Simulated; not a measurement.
CaFe2As2:

```
As Fe Ca
1.0
     0.00000    2.74760    5.90119
     2.74400    0.00000    5.90119
     2.74400    2.74760    0.00000
As Fe Ca
2 2 1
Cartesian
  2.7440 2.7476 1.4607
  2.7440 2.7476 10.3417
  4.1160 4.1214 8.8518
  1.3720 1.3738 2.9506
  2.7440 2.7476 5.9012
```

The cell is a database's computed one.

Base run:

- Program: an electronic-structure code
- Functional: PBEsol
- Potentials or basis: built-in PAW
- Cutoff: 420 eV (not typed: the program's choice for these potentials)
- k mesh: 7 × 7 × 7
- Occupations: fermi-dirac, width 0.05 eV
- Spin: no spin polarisation

Its results: band gap on the k mesh none (metal or under the smearing width); pressure -12.5 GPa; largest force 2.688 eV/Å.

Question: After a change of settings the same cell gave: band gap on the k mesh none (metal or under the smearing width); pressure -5.8 GPa; net moment -4.84 μB per cell; site moments As +0.03; Fe -2.35; Ca -0.04 μB; largest force 0.614 eV/Å. Which change was it?
A. spin from no spin polarisation to collinear spin, antiferromagnetic start
B. spin from no spin polarisation to collinear spin, ferrimagnetic start
C. spin from no spin polarisation to collinear spin, random start

Answer: C.

Caveats: the PAW data sets come from PBE, with cores solved anew for the run's functional, which leaves a small shift of forces and pressure; forces of over 1 eV/Å show positions far from the minimum, so gaps and moduli don't describe the material at rest (some runs).

Wall time of the runs with 5 atoms in the input: PBEsol band structure, 25 s on 2 threads of Intel Xeon 6975P-C (Granite Rapids); PBEsol single point (4 runs), 8.2 to 50 s each on 2 threads of Intel Xeon Platinum 8375C (Ice Lake); PBEsol band structure with spin-orbit coupling, 4.3 min on 2 threads of Intel Xeon 6975P-C (Granite Rapids). Each time covers all that its run computed. The hosts were shared with other jobs. The program was a development build.
